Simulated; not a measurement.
# Levels of theory for HfO2 (monoclinic HfO2 sites, P2_1/c)

Measured values to be reproduced:
- lattice constant b: 5.1722 Å (b of M phase, ICSD 27313; diffraction (database entry); Database value (ICSD 27313), not measured in this work; quoted in “Multiple polarization orders in individual twinned colloidal nanocrystals of centrosymmetric HfO2”, 2020, arxiv:2009.12972)
- band gap: 5.54 eV (indirect gap; optical measurement quoted from earlier work; literature value quoted from ref. [13]; measurement temperature and method details not given here; quoted in “Temperature dependence of self-trapped exciton luminescence in nanostructured hafnia powder”, 2021, arxiv:2112.02602)

The calculated numbers come from a plane-wave code. Calculated for a static, non-magnetic cell.

Structure: monoclinic HfO2 (relaxed group P2_1/c), at its r2SCAN minimum. The symmetry is P2_1/c (No. 14, monoclinic); conventional cell a = 5.114 Å, b = 5.181 Å, c = 5.295 Å, β = 99.5°, 11.53 Å³ an atom. Hf has 7 O at 2.04–2.25 Å; O has 4 Hf at 2.14–2.25 Å; O has 3 Hf at 2.04–2.14 Å.

```
Hf O
1.0
     5.11386    0.00000    0.00476
     0.00000    5.18141    0.00000
    -0.87469    0.00000    5.22228
Hf O
4 8
Direct
  0.27619 0.45818 0.70819
  0.72381 0.95818 0.79181
  0.72381 0.54182 0.29181
  0.27619 0.04182 0.20819
  0.44793 0.74232 0.97851
  0.55207 0.24232 0.52149
  0.55207 0.25768 0.02149
  0.44793 0.75768 0.47851
  0.07015 0.33387 0.34395
  0.92985 0.83387 0.15605
  0.92985 0.66613 0.65605
  0.07015 0.16613 0.84395
```

Band edges at fixed r2SCAN geometry:

| level | k mesh | gap (eV) | kind | edges | least direct gap (eV) |
| --- | --- | --- | --- | --- | --- |
| PBE | 6×6×6 | 4.09 | indirect | Γ → Y₂ | 4.18 |
| PBE+SOC | 6×6×6 | 4.09 | indirect | Γ → Y₂ | 4.18 |
| r2SCAN | 6×6×6 | 4.60 | indirect | Γ → Y₂ | 4.68 |
| HSE06 | 4×4×4 | 5.69 | indirect | Γ → Y₂ | 5.78 |
| PBE0 | 4×4×4 | 6.45 | indirect | Γ → Y₂ | 6.55 |

PBE: smearing of 0.02 eV; the others have fixed occupations.
Wave cutoffs: 420 eV, 500 eV (r2SCAN).

The HSE06 gap is indirect, 5.69 eV (Γ to Y₂), below the direct gap of 5.78 eV at Y₂. Spin-orbit coupling changes the PBE gap by 0.00 eV, to 4.09 eV.

r2SCAN covers 32 % of the step from PBE to HSE06. For gaps to 0.1 eV, spin-orbit coupling (up to 0.01 eV here) can be left out. All these functionals give a gap of the same kind, indirect.

r2SCAN (ground state on 4×4×4): The electronic dielectric tensor ε∞ is a tensor with principal values 4.32, 4.63, 4.67. Born charges, averaged over directions: Hf +5.14, O -2.59 to -2.55 e. The program notes that the ground state's band table doesn't vouch for all the bands that the response reads.

On the PBEsol cell (a = 5.096 Å, b = 5.177 Å, c = 5.272 Å, β = 99.6°), with PBEsol: All optical modes at Γ are real, from 116 to 756 cm⁻¹ without the longitudinal term; this says nothing of other wave vectors. With the long-range field the highest mode reaches 790 cm⁻¹. The electronic dielectric tensor ε∞ is a tensor with principal values 4.69, 5.06, 5.10. With the ions relaxed, ε⁰ is a tensor with principal values 14.9, 18.8, 20.9. Born charges, averaged over directions: Hf +5.15, O -2.60 to -2.55 e. The program notes that the ground state's band table doesn't vouch for all the bands that the response reads.

Set against measured values:
- Lattice constant b, measured 5.1722 Å: PBE 5.212 (+0.8 %), r2SCAN 5.181 (+0.2 %), PBEsol 5.177 (+0.1 %).
- Gap, measured 5.54 eV (indirect): PBE 4.09 (-1.45), PBE+SOC 4.09 (-1.45), r2SCAN 4.60 (-0.94), HSE06 5.69 (+0.15), PBE0 6.45 (+0.91) eV.
The calculated lattice is static; the measured one holds thermal expansion and zero-point motion. Measured gaps include zero-point and thermal shifts, optical ones also the exciton binding, and spin-orbit coupling, which only the levels marked +SOC hold. Reports marked as nanostructured, strained, doped, implanted or mixed samples, and transport gaps, were set aside.

The meshes of the hybrids are coarse, so their gaps aren't converged to the digits shown.

Cost: 10 timed runs behind this needed 5.9 s to 2.3 min of wall time each (median 48 s), on one NVIDIA H100 GPU, with 2 threads of AMD EPYC 7R13 (Zen 3). Of these: r2SCAN single point (12 atoms), 5.9 s; r2SCAN relaxation (12 atoms), 9.3 s; PBEsol relaxation (12 atoms), 18 s; PBEsol phonon run, 77 s; HSE06 single point (12 atoms), 90 s; PBE0 single point (12 atoms), 2.3 min. This isn't a like-for-like benchmark. The hosts were shared with other jobs. The program was a development build.
